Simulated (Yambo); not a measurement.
A run of Yambo 5.3.0 is set up as follows.

File optics1.in:

```
optics
chi
Chimod= "HARTREE"
% BndsRnXd
 1 | 24 |
%
NGsBlkXd= 4 Ry
% LongDrXd
 0 | 0 | 1 |
%
% QpntsRXd
 1 | 1 |
%
% EnRngeXd
 0 | 15 | eV
%
% DmRngeXd
 0.1 | 0.1 | eV
%
ETStpsXd= 150
```

File scf.in:

```
&CONTROL
  calculation = 'scf'
  prefix = 'pwscf'
  outdir = './tmp'
  pseudo_dir = './pseudo'
/
&SYSTEM
  ibrav = 0
  nat = 1
  ntyp = 1
  ecutwfc = 82
  nbnd = 15
  occupations = 'smearing'
  smearing = 'fd'
  degauss = 0.00367493
  force_symmorphic = .true.
/
&ELECTRONS
  conv_thr = 2d-10
  electron_maxstep = 120
  mixing_beta = 0.5
/
ATOMIC_SPECIES
Pd   106.4200 Pd.upf
CELL_PARAMETERS angstrom
   0.0000000000    1.9465000000    1.9465000000
   1.9465000000    0.0000000000    1.9465000000
   1.9465000000    1.9465000000    0.0000000000
ATOMIC_POSITIONS angstrom
Pd     0.0000000000    0.0000000000    0.0000000000
K_POINTS automatic
20 20 20 0 0 0
```

Contents of nscf.in:

```
&CONTROL
  calculation = 'nscf'
  prefix = 'pwscf'
  outdir = './tmp'
  pseudo_dir = './pseudo'
/
&SYSTEM
  ibrav = 0
  nat = 1
  ntyp = 1
  ecutwfc = 82
  nbnd = 39
  occupations = 'smearing'
  smearing = 'fd'
  degauss = 0.00367493
  force_symmorphic = .true.
/
&ELECTRONS
  conv_thr = 1d-08
  diago_full_acc = .true.
  diago_thr_init = 1d-06
/
ATOMIC_SPECIES
Pd   106.4200 Pd.upf
CELL_PARAMETERS angstrom
   0.0000000000    1.9465000000    1.9465000000
   1.9465000000    0.0000000000    1.9465000000
   1.9465000000    1.9465000000    0.0000000000
ATOMIC_POSITIONS angstrom
Pd     0.0000000000    0.0000000000    0.0000000000
K_POINTS automatic
20 20 20 0 0 0
```

Potentials or basis: PseudoDojo 0.4.1 SR PBE standard.

Run with:

```console
$ OMP_NUM_THREADS=1 pw.x -in scf.in > scf.out
$ OMP_NUM_THREADS=1 pw.x -in nscf.in > nscf.out
$ cd tmp/pwscf.save; p2y; mv SAVE ../..; cd ../..
$ OMP_NUM_THREADS=1 yambo
$ OMP_NUM_THREADS=1 yambo -F optics1.in -J optics1 -C optics1_out
```

Problem. What does it give for the band gap on the k mesh, mean-field level?

Solution. None (metal or under the smearing width).

Dielectric function (along the field direction of the input):
| energy (eV) | real part | imaginary part |
| --- | --- | --- |
| 0.30 | 79.08 | 71.87 |
| 0.60 | 42.99 | 57.39 |
| 1.01 | 10.82 | 54.56 |
| 1.41 | -3.33 | 28.79 |
| 1.71 | -6.06 | 23.51 |
| 2.11 | -5.41 | 17.45 |
| 2.52 | -5.13 | 12.83 |
| 2.92 | -2.47 | 8.28 |
| 3.22 | -3.98 | 7.75 |
| 3.62 | -2.56 | 5.83 |
| 4.03 | -0.45 | 5.91 |
| 4.43 | -2.00 | 4.21 |
| 4.73 | 0.19 | 3.55 |
| 5.13 | -0.38 | 4.99 |
| 5.54 | -1.30 | 3.55 |
| 5.94 | 0.23 | 2.74 |
| 6.24 | -0.46 | 3.35 |
| 6.64 | -0.01 | 2.10 |
| 7.05 | 0.18 | 1.93 |
| 7.45 | 0.71 | 1.50 |
| 7.75 | 1.22 | 1.50 |
| 8.15 | 1.18 | 1.81 |
| 8.56 | 1.55 | 1.52 |
| 8.96 | 2.15 | 2.00 |
| 9.26 | 1.77 | 2.04 |
| 9.66 | 1.35 | 2.04 |
| 10.07 | 1.65 | 2.01 |
| 10.47 | 1.74 | 1.92 |
| 10.77 | 1.58 | 2.36 |
| 11.17 | 1.72 | 1.86 |
| 11.58 | 1.39 | 2.49 |
| 11.98 | 1.74 | 1.96 |
| 12.28 | 1.51 | 2.21 |
| 12.68 | 1.59 | 1.96 |
| 13.09 | 1.49 | 2.38 |
| 13.49 | 1.31 | 2.12 |
| 13.79 | 1.38 | 2.17 |
| 14.19 | 1.53 | 2.33 |
| 14.60 | 1.26 | 2.25 |
| 15.00 | 1.33 | 1.90 |

Caveat: the intraband (Drude) term of the metal is left out; these spectra lack excitons.

Cost: the Yambo run behind this took 21 s of wall time on one thread of Arm Neoverse V1. The host was shared with other jobs, which can slow a run. The ground-state run before it isn't counted.
